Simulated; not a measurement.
# NiS: searching below the plain SCF, part 3 of 3

Plain starts of NiS have been run. Do the further runs listed below go lower? The cell (8 atoms) is NiS in its deposited structure (space group P6_3/mmc, primitive cell doubled). Source: COD entry 1538624; the sample's temperature and pressure aren't taken into account.

DFT r2SCAN, PAW, plane waves, scalar-relativistic. The steps go on from the part before.

## 6. The moments typed in its input, symmetry off, default search

Contents of input.yaml:

```yaml
crystal:
  lattice:
    - [-3.43000124, 0.0, -5.34]
    - [1.71500062, -2.97046821, 0.0]
    - [-3.43000124, 0.0, 5.34]
  atoms:
    - { symbol: S, position: [0.70833333, 0.33333333, 0.95833333] }
    - { symbol: S, position: [0.20833333, 0.33333333, 0.45833333] }
    - { symbol: S, position: [0.79166667, 0.66666667, 0.54166667] }
    - { symbol: S, position: [0.29166667, 0.66666667, 0.04166667] }
    - { symbol: Ni, position: [0.0, 0.0, 0.0], spin: 2.0 }
    - { symbol: Ni, position: [0.5, 0.0, 0.5], spin: 2.0 }
    - { symbol: Ni, position: [0.75, 0.0, 0.25], spin: 2.0 }
    - { symbol: Ni, position: [0.25, 0.0, 0.75], spin: 2.0 }
  symmetry: { detect: false, time_reversal: true }
magnetization:
  spin_polarized: true
hamiltonian:
  xc: r2scan
  pseudopotentials: { kind: paw }
basis:
  ecutwfc: 500
kpoints:
  mp_grid: { grid: [3, 6, 3] }
scf:
  occupations: { method: fermi_dirac, width: 0.1 }
output:
  forces: true
  stress: true
  write_density: true
  write_potential: true
  elf: true
  volumetric_format: npy
```

Started as:

```sh
dft run input.yaml --threads 2 --pin off --max-ram 5120MiB --backend cpu --events-out ev --progress --plain --runs-dir out
```

The log of the run:

```text
[... 23 lines as in an earlier run ...]
Starting moments: Σ|m| = 8 μB on 4 of 8 sites
[... 2 lines as in an earlier run ...]
iter 1 solved again at ethr=9.73e-4 eV; its pass at ethr=3.10e-3 eV (dr2=9.34e-1 eV) is discarded
SCF iter   1: F=—  HF=-27000.202907 eV  |F-HF|=—  |Δ(HF+E_count)|=         —  Δρ=5.25e-2 (↑2.86e-2 ↓5.25e-2)  dr2=9.61e-1  dr2_τ=4.46e-2  dr2_m=1.13e0  M=6.885 μB ∫|m|=6.936 μB  β_m=1.00  ethr=9.73e-4  ⟨swp⟩=3.4  Hψ=21039  notcnv=0
Mixer restart at iter 1: flushing history
preconditioner: auto → Kerker (q_TF=auto, 2.672 Å⁻¹)  [metal: Δε(μ)=0.007 eV  Ē_g=10.067 eV  σ=0.100 eV  W_gap=0.02  n_scr=38 (ndim 8)  ℏωp=28.5 eV  f_vac=0.000  D(μ)=6.15/eV (n_scr^D=62)]
[... 1 line as in an earlier run ...]
SCF iter   2: F=—  HF=-27001.805762 eV  |F-HF|=—  |Δ(HF+E_count)|=    1.60e0  Δρ=2.88e-2 (↑2.02e-2 ↓2.88e-2)  dr2=7.41e-1  dr2_τ=8.80e-3  dr2_m=6.42e-2  M=7.002 μB ∫|m|=7.135 μB  β_m=1.00  ethr=9.73e-4  ⟨swp⟩=3.7  Hψ=8227  notcnv=0  defer=69  κ⁻¹=1.0e0(r=1)
SCF iter   3: F=—  HF=-27003.843015 eV  |F-HF|=—  |Δ(HF+E_count)|=    2.04e0  Δρ=2.76e-2 (↑1.64e-2 ↓2.76e-2)  dr2=6.95e-1  dr2_τ=7.11e-3  dr2_m=7.48e-2  M=6.743 μB ∫|m|=6.902 μB  β_m=1.00  ethr=7.72e-4  ⟨swp⟩=2.5  Hψ=5800  notcnv=0  defer=266  κ⁻¹=2.2e-1(r=2)
SCF iter   4: F=—  HF=-27004.848370 eV  |F-HF|=—  |Δ(HF+E_count)|=    1.01e0  Δρ=2.37e-2 (↑1.45e-2 ↓2.37e-2)  dr2=6.02e-1  dr2_τ=5.94e-3  dr2_m=5.99e-2  M=6.588 μB ∫|m|=6.742 μB  β_m=1.00  ethr=7.24e-4  ⟨swp⟩=2.0  Hψ=4000  notcnv=0  defer=266  κ⁻¹=9.3e-3(r=3)
SCF iter   5: F=—  HF=-27006.799789 eV  |F-HF|=—  |Δ(HF+E_count)|=    1.95e0  Δρ=8.07e-3 (↑4.59e-3 ↓8.07e-3)  dr2=1.73e-1  dr2_τ=6.22e-4  dr2_m=6.05e-3  M=6.008 μB ∫|m|=6.079 μB  β_m=1.00  ethr=6.27e-4  ⟨swp⟩=2.7  Hψ=7073  notcnv=0  defer=266  κ⁻¹=1.3e-3(r=4)
SCF iter   6: F=—  HF=-27007.176753 eV  |F-HF|=—  |Δ(HF+E_count)|=         —  Δρ=1.00e-2 (↑6.71e-3 ↓1.00e-2)  dr2=9.79e-2  dr2_τ=4.10e-4  dr2_m=5.68e-2  M=5.325 μB ∫|m|=5.378 μB  β_m=1.00  ethr=1.81e-4  ⟨swp⟩=2.2  Hψ=6769  notcnv=0  defer=270
Mixer restart at iter 6: flushing history
SCF iter   7: F=—  HF=-27007.136895 eV  |F-HF|=—  |Δ(HF+E_count)|=   3.99e-2  Δρ=4.91e-3 (↑3.56e-3 ↓4.91e-3)  dr2=6.71e-2  dr2_τ=1.31e-4  dr2_m=7.31e-3  M=5.197 μB ∫|m|=5.250 μB  β_m=1.00  ethr=1.02e-4  ⟨swp⟩=1.0  Hψ=3690  notcnv=0  defer=270  κ⁻¹=1.0e0(r=1)
[... 14 lines left out ...]
SCF 1 converged in 21 iterations: F = -27007.291998 eV  dr2 = 1.03e-9
Initial density: read from a saved state, or passed on in memory by an earlier SCF of this step, an earlier step, the calling program or the single point that the run made first
Starting moments: Σ|m| = 8 μB on 4 of 8 sites; this step starts from the density that it was given
Initial wavefunctions: those read from a saved state, or passed on in memory by an earlier step or the calling program
[... 2 lines left out ...]
preconditioner: auto → Kerker (q_TF=auto, 2.672 Å⁻¹)  [metal: Δε(μ)=0.025 eV  Ē_g=10.092 eV  σ=0.100 eV  W_gap=0.06  n_scr=38 (ndim 8)  ℏωp=28.5 eV  f_vac=0.000  D(μ)=5.64/eV (n_scr^D=46)]
[... 1 line as in an earlier run ...]
[... 1 line left out ...]
SCF iter   3: F=—  HF=-27007.690408 eV  |F-HF|=—  |Δ(HF+E_count)|=   1.93e-1  Δρ=5.49e-3 (↑5.49e-3 ↓1.87e-3)  dr2=4.73e-2  dr2_τ=1.27e-4  dr2_m=5.60e-3  M=2.670 μB ∫|m|=5.135 μB  ethr=1.96e-6  ⟨swp⟩=2.0  Hψ=13944  notcnv=0
SCF iter   4: F=—  HF=-27007.687158 eV  |F-HF|=—  |Δ(HF+E_count)|=   3.25e-3  Δρ=6.24e-4 (↑6.24e-4 ↓2.87e-4)  dr2=4.93e-4  dr2_τ=1.61e-6  dr2_m=9.76e-5  M=2.697 μB ∫|m|=5.166 μB  ethr=1.04e-6  ⟨swp⟩=1.7  Hψ=10202  notcnv=0
[... 1 line as in an earlier run ...]
SCF iter   5: F=—  HF=-27007.687290 eV  |F-HF|=—  |Δ(HF+E_count)|=   1.32e-4  Δρ=1.16e-4 (↑1.16e-4 ↓9.62e-5)  dr2=2.10e-5  dr2_τ=6.38e-8  dr2_m=3.46e-6  M=2.737 μB ∫|m|=5.212 μB  ethr=7.68e-7  ⟨swp⟩=1.0  Hψ=8352  notcnv=0
SCF iter   6: F=—  HF=-27007.687290 eV  |F-HF|=—  |Δ(HF+E_count)|=   5.35e-7  Δρ=2.20e-5 (↑2.20e-5 ↓1.97e-5)  dr2=2.17e-6  dr2_τ=7.78e-9  dr2_m=2.15e-7  M=2.743 μB ∫|m|=5.219 μB  ethr=3.67e-8  ⟨swp⟩=1.6  Hψ=7879  notcnv=0
SCF iter   7: F=—  HF=-27007.687290 eV  |F-HF|=—  |Δ(HF+E_count)|=   1.81e-7  Δρ=9.16e-6 (↑9.16e-6 ↓6.96e-6)  dr2=2.94e-7  dr2_τ=4.33e-10  dr2_m=4.32e-9  M=2.744 μB ∫|m|=5.220 μB  ethr=2.74e-9  ⟨swp⟩=1.2  Hψ=8279  notcnv=0
SCF iter   8: F=-27007.687290 eV  HF=-27007.687290 eV  |F-HF|=2.75e-8  |Δ(HF+E_count)|=   9.63e-9  Δρ=5.51e-6 (↑1.95e-6 ↓5.51e-6)  dr2=3.10e-8  dr2_τ=8.54e-11  dr2_m=8.61e-9  M=2.744 μB ∫|m|=5.220 μB  ethr=1.04e-10  ⟨swp⟩=2.0  Hψ=8650  notcnv=0
SCF iter   9: F=-27007.687290 eV  HF=-27007.687290 eV  |F-HF|=2.73e-8  |Δ(HF+E_count)|=  4.37e-11  Δρ=5.52e-6 (↑1.94e-6 ↓5.52e-6)  dr2=3.07e-8  dr2_τ=8.56e-11  dr2_m=8.66e-9  M=2.744 μB ∫|m|=5.220 μB  ethr=3.23e-11  ⟨swp⟩=2.0  Hψ=9848  notcnv=0
SCF 2 converged in 9 iterations: F = -27007.687290 eV  dr2 = 3.07e-8
iter 1 solved again at ethr=3.20e-11 eV; its pass at ethr=3.10e-3 eV (dr2=3.07e-8 eV) is discarded
SCF iter   1: F=-27007.687290 eV  HF=-27007.687290 eV  |F-HF|=2.73e-8  |Δ(HF+E_count)|=         —  Δρ=5.51e-6 (↑1.94e-6 ↓5.51e-6)  dr2=3.07e-8  dr2_τ=8.61e-11  dr2_m=8.65e-9  M=2.744 μB ∫|m|=5.220 μB  β_m=1.20  ethr=3.20e-11  ⟨swp⟩=1.4  Hψ=11270  notcnv=0
preconditioner: auto → Kerker (q_TF=auto, 2.672 Å⁻¹)  [metal: Δε(μ)=0.013 eV  Ē_g=10.253 eV  σ=0.100 eV  W_gap=0.03  n_scr=38 (ndim 8)  ℏωp=28.5 eV  f_vac=0.000  D(μ)=3.51/eV (n_scr^D=22)]
[... 1 line as in an earlier run ...]
SCF iter   2: F=-27007.687290 eV  HF=-27007.687290 eV  |F-HF|=1.53e-10  |Δ(HF+E_count)|=   8.04e-9  Δρ=2.04e-6 (↑1.70e-6 ↓2.04e-6)  dr2=8.09e-9  dr2_τ=3.42e-11  dr2_m=1.22e-9  M=2.744 μB ∫|m|=5.220 μB  ethr=3.20e-11  ⟨swp⟩=9.5  Hψ=22536  notcnv=0
SCF 3 converged in 2 iterations: F = -27007.687290 eV  dr2 = 8.09e-9
the run went on to a lower state: an SCF along what the orbitals of the run's state read of its open shells (or to have them read: on a GPU, or by another smearing), with the run's symmetry operations kept, reached one 0.3953 eV below the state on which the run stood (F = -27007.291998 eV). [...]
[... 1 line as in an earlier run ...]
SCF converged after 2 iterations
Magnetization: 2.7444 μB (49.3722 up, 46.6278 down)
Absolute magnetization: 5.2200 μB (∫|ρ↑−ρ↓|, with the PAW one-centre terms)
Spin contamination: 1.2988 ħ² per cell (⟨S²⟩ above its minimum at these occupations)
Per-site moments (μB) at R_I (Å): [(0.13938847020878897, 0.985163749732411), (0.08220275930567086, 0.985163749732411), (0.13938847063522605, 0.985163749732411), (0.08220275879621801, 0.985163749732411), (1.1172594404330751, 0.985163749732411), (1.1172594492581482, 0.985163749732411), (1.032773293382448, 0.985163749732411), (-1.0924342488283578, 0.985163749732411)]
Free energy (F): -27007.687290 eV
Harris-Foulkes:  -27007.687290 eV  (|F-HF|=1.53e-10)
Internal energy: -27007.572612 eV  (E = F + TS)
E sigma→0 (E₀):  -27007.629951 eV
Entropy (-TS):   -0.114678 eV (-14.335 meV/atom)
Fermi energy:    12.870459 eV
--- Per-component energies (eV) ---
  E_band       = -1529.032753
  E_kinetic    = 1554.241435
  E_local      = -17973.662753  (includes V_loc(G=0)·N_el)
  E_nonlocal   = 2700.697794
  E_hartree    = 7635.181377
  E_xc         = -679.973228
  E_vxc        = -839.462596  (∫ρ·V_xc dr)
  E_paw        = -9032.536110  (= ΣΔE_a)
  E_vpaw       = -2290.997997  (= ΣTr[D̂ρ^β])
  E_aug_tail   = 0.000982  (compensation charges beyond the density's cutoff)
  E_vtau       = 49.785245  (kinetic-family band-sum trace: ∫τ·v_τ [+ j·A + Jᵃ·Aᵃ] dr)
  E_ewald      = -11209.882767
  E_core_change = -1.639341  (= ΣΔE_core)
  E_smearing   = -0.114678  (= −TS)
  E_closure    = -0.000000  (closes the sum)
  Σ components = -27007.687290   (vs F -27007.687290, Δ=0.00e0)
--- Forces (eV/Å), atoms counted from 1 ---
  atom   1  S      0.00571234    -0.01500780     0.04985812
  atom   2  S     -0.00969701    -0.01733667    -0.06774634
  atom   3  S     -0.00571235     0.01500780    -0.04985813
  atom   4  S      0.00969701     0.01733667     0.06774635
  atom   5  Ni    -0.17487780    -0.10798682    -0.10759547
  atom   6  Ni     0.17487780     0.10798682     0.10759547
  atom   7  Ni    -0.00000001    -0.00000000    -0.00000000
  atom   8  Ni     0.00000001     0.00000001     0.00000002
  max |Σ_I F_I| component: 7.70e-9 eV/Å
--- Stress (GPa, compression-positive) ---
        2.973968       0.039370       0.416182
        0.039376       2.810350       0.307566
        0.416175       0.307570       2.916978
  P = ⅓ Tr σ = 2.9004 GPa (29.004 kbar)
--- Band table (eV; the first three rows and the last of 56) ---
  k-point 0 ↑: bands = ["-95.6005", "-95.6004", "-95.4262", "-93.7218", "-54.5472", "-54.5463", "-54.5079", "-54.5063", "-54.4934", "-54.4927", "-54.4085", "-54.3799", "-54.2420", "-52.7258", "-52.7050", "-52.6973", "-3.5217", "-1.2872", "-1.2646", "-1.1875", "4.8462", "5.2392", "5.2462", "7.3032", "7.3410", "7.7062", "7.8617", "8.1782", "8.2955", "8.9718", "9.5012", "9.5254", "9.5979", "9.6338", "9.6921", "9.9915", "10.1406", "10.3679", "10.4965", "10.6289", "10.6724", "10.7496", "11.2119", "11.2167", "11.5873", "11.6082", "11.8685", "12.2379", "12.4640", "13.0344", "14.2346", "14.4272", "16.6331", "16.6707", "16.9441", "17.7494", "19.4891", "19.5456", "19.9535", "19.9547", "22.9303", "22.9982", "23.2240"]
  k-point 1 ↑: bands = ["-95.6005", "-95.6004", "-95.4262", "-93.7218", "-54.5472", "-54.5462", "-54.5076", "-54.5067", "-54.4932", "-54.4928", "-54.4085", "-54.3799", "-54.2420", "-52.7258", "-52.7050", "-52.6973", "-3.0766", "-1.9934", "-1.3312", "-1.2935", "5.5484", "5.7651", "6.0616", "7.3654", "7.3776", "7.6720", "7.9642", "8.0639", "8.3957", "8.4466", "8.9626", "9.2513", "9.3144", "9.5961", "9.6240", "9.8158", "10.1601", "10.3248", "10.3517", "10.4446", "10.6667", "10.8561", "10.9645", "11.3006", "11.3235", "11.5432", "11.5911", "11.8820", "12.5884", "12.9573", "13.9641", "14.2423", "16.8983", "17.8199", "18.2758", "18.8996", "20.0898", "20.1172", "20.6636", "20.7810", "21.0531", "21.3526", "21.9134"]
  k-point 2 ↑: bands = ["-95.6005", "-95.6004", "-95.4262", "-93.7218", "-54.5472", "-54.5461", "-54.5077", "-54.5065", "-54.4938", "-54.4933", "-54.4086", "-54.3804", "-54.2419", "-52.7257", "-52.7057", "-52.6973", "-3.1791", "-1.3031", "-1.2848", "-1.0914", "5.2658", "5.6143", "5.6387", "7.1890", "7.3228", "7.3966", "7.6195", "7.9434", "8.1475", "8.3490", "8.9862", "9.1925", "9.2567", "9.5543", "9.7954", "9.9458", "10.1898", "10.3065", "10.3408", "10.5313", "10.6180", "10.6532", "10.7433", "11.1284", "11.2693", "11.3843", "11.5273", "12.3724", "12.7305", "13.1734", "13.8830", "14.3527", "17.7731", "17.8093", "18.1284", "19.0283", "20.0613", "20.1784", "20.1874", "20.5167", "21.2411", "21.4009", "21.4126"]
  k-point 27 ↓: bands = ["-95.6892", "-93.6509", "-93.6271", "-93.6269", "-54.6308", "-54.5958", "-54.5803", "-52.6575", "-52.6367", "-52.6306", "-52.6182", "-52.6110", "-52.6091", "-52.6082", "-52.6044", "-52.6021", "-2.6152", "-1.6040", "-1.3777", "-0.7957", "5.5338", "6.4222", "6.6283", "7.3959", "7.7630", "7.8046", "8.1066", "8.2698", "8.3928", "8.7321", "8.9840", "9.3717", "9.9092", "9.9954", "10.1695", "10.3354", "10.5153", "10.6616", "10.8369", "10.9771", "11.0720", "11.1347", "11.3606", "11.6222", "11.7662", "12.2067", "12.7515", "13.4949", "13.5272", "13.7613", "14.3063", "14.5039", "17.2301", "18.7026", "19.0365", "19.2253", "19.3938", "20.2175", "20.7424", "21.1641", "21.1881", "21.8651", "21.8891"]
```

Run time: 5.9 min. Hardware: 2 threads of Arm Neoverse V2, shared host; peak memory 1.6 GiB.

End: ferrimagnetic (magnetic neighbours of Ni6 with a moment over 0.3 of its own that point the other way: 1 of 2 at 2.67 Å, 0 of 6 at 3.43 Å), site moments Ni5 1.12, Ni6 1.12, Ni7 1.03, Ni8 -1.09 μB, total 2.74 μB per cell, no gap on the k-mesh. Against step 1, the lowest until now, it is 73.0 meV/atom higher.

Density in a lattice plane of the grid's cell (edges 6.35 and 6.35 Å, at 0.000 of the third edge), which holds Ni. It is the smooth density of the valence electrons, not physical close to the nuclei.

Ten even steps from '0' (0.13 e/Å³) to '9' (60.88 e/Å³):
```
410000000000000000000013
000000000000000000000000
000000000000000000000000
000001431000000000000000
000015951000000000000000
000013410000000000000000
000000000000000000000000
000000000000000000000000
000000000001431000000000
000000000015951000000000
000000000013410000000000
000000000000000000000000
000000000000000000000000
000000000000000001431000
000000000000000015951000
000000000000000013410000
000000000000000000000000
000000000000000000000000
431000000000000000000001
951000000000000000000015
```
Columns run along the first of these edges and rows up along the second, over one cell in 24 and 20 even steps from the bottom left corner. Atoms in the plane (fractional): Ni at (0.00, 0.00), Ni at (0.50, 0.50), Ni at (0.75, 0.25), Ni at (0.25, 0.75).

Spin density (up less down) in a lattice plane of the grid's cell (edges 6.35 and 6.35 Å, at 0.000 of the third edge), which holds Ni.

Ten even steps from ' ' (-4.67 e/Å³) to '@' (4.71 e/Å³):
```
##++++==================================++++++**
++++==========================++++========++++++
++============================++++==========++++
============::--================================
==========::  ::================================
==========--::==================================
========================++++++==========++++====
======================++++++++++========++++====
====================++++##**++++++==============
==================++++##@@##++++================
================++++++**##++++==================
==================++++++++++========++++++======
====================++++++========++++++++++====
================================++++****++++++==
==============================++++##@@##++++====
============================++++++****++++======
++++++========================++++++++++========
++++++++========================++++++========++
##**++++++==================================++++
@@##++++==================================++++##
```
Columns run along the first of these edges and rows up along the second, over one cell in 24 and 20 even steps from the bottom left corner. Atoms in the plane (fractional): Ni at (0.00, 0.00), Ni at (0.50, 0.50), Ni at (0.75, 0.25), Ni at (0.25, 0.75).

## 7. The runs side by side

```csv
step,iterations,state,moments of Ni5 Ni6 Ni7 Ni8 (μB),total (μB),gap (eV),pressure (GPa),above lowest (meV/atom)
1,14,1,1.17 1.17 -1.17 -1.17,0.00,0.90,3.8,0.0
2,31,1,-1.17 -1.17 1.17 1.17,0.00,0.90,3.8,0.0
3,16,1,1.17 1.17 -1.17 -1.17,0.00,0.90,3.8,0.0
4,26,3,0.81 0.81 0.81 0.81,3.96,none,-0.6,122
5,37,1,-1.17 -1.17 1.17 1.17,0.00,0.90,3.8,0.0
6,32,2,1.12 1.12 1.03 -1.09,2.74,none,2.9,73.0
```

States are numbered from the lowest. Starts by step: 2 parallel moments, default search for lower states; 3 opposed moments ++--, default search for lower states; 4 the moments typed in its input, symmetry off, plain SCF; 5 the moments typed in its input, standard search for lower states; 6 the moments typed in its input, symmetry off, default search. Step 1 is the best of the earlier plain starts.

The 5 runs of this session took 14 min in all, from 42 s to 5.9 min each.

Decimal logarithm of the largest residual (eV) by iteration, counted through all cycles of a run:

| iteration | step 2 | step 3 | step 4 | step 5 | step 6 |
| --- | --- | --- | --- | --- | --- |
| 1 | 0.1 | 0.3 | 1.2 | 0.1 | 0.1 |
| 2 | -0.1 | 0.0 | 0.6 | -0.1 | -0.1 |
| 3 | -0.2 | -0.1 | 0.0 | -0.2 | -0.2 |
| 4 | -0.2 | -0.3 | -0.5 | -0.2 | -0.2 |
| 5 | -0.8 | -0.8 | -0.6 | -0.8 | -0.8 |
| 8 | -1.4 | -2.8 | -2.1 | -1.4 | -1.4 |
| 11 | -3.6 | -4.2 | -2.7 | -3.6 | -3.6 |
| 14 | -4.5 | -6.9 | -4.5 | -4.5 | -4.5 |
| 17 | -6.5 | - | -4.9 | -6.5 | -6.2 |
| 21 | -8.1 | - | -5.9 | -8.1 | -8.4 |
| 24 | -1.2 | - | -6.6 | -0.1 | -1.3 |
| 27 | -7.4 | - | - | -1.6 | -5.7 |
| 30 | -8.0 | - | - | -3.5 | -7.5 |
| 34 | - | - | - | -6.5 | - |
| 37 | - | - | - | -7.6 | - |

## 8. Summary of results

The summary covers parts 1 to 3.

```
         quantity                                                      value
  distinct states  3 from 6 converged runs, the best start of step 1 counted
     lowest state                                          antiferromagnetic
      its moments                Ni5 -1.17, Ni6 -1.17, Ni7 1.17, Ni8 1.17 μB
     total moment                                           0.00 μB per cell
gap on the k-mesh                                                    0.90 eV
         pressure                                                    3.8 GPa
    largest force                                                 0.003 eV/Å
       next state                        ferrimagnetic, 73.0 meV/atom higher
    highest state                         ferromagnetic, 122 meV/atom higher
```

In words: Nothing lower turns up: the best plain start stands. 6 runs converged, to 3 different states. The best ferromagnetic state lies 122 meV/atom above the best antiferromagnetic one. The search isn't exhaustive: larger magnetic cells and non-collinear orders weren't tried. The mesh has less symmetry than the lattice, which lowers the symmetry of the run.
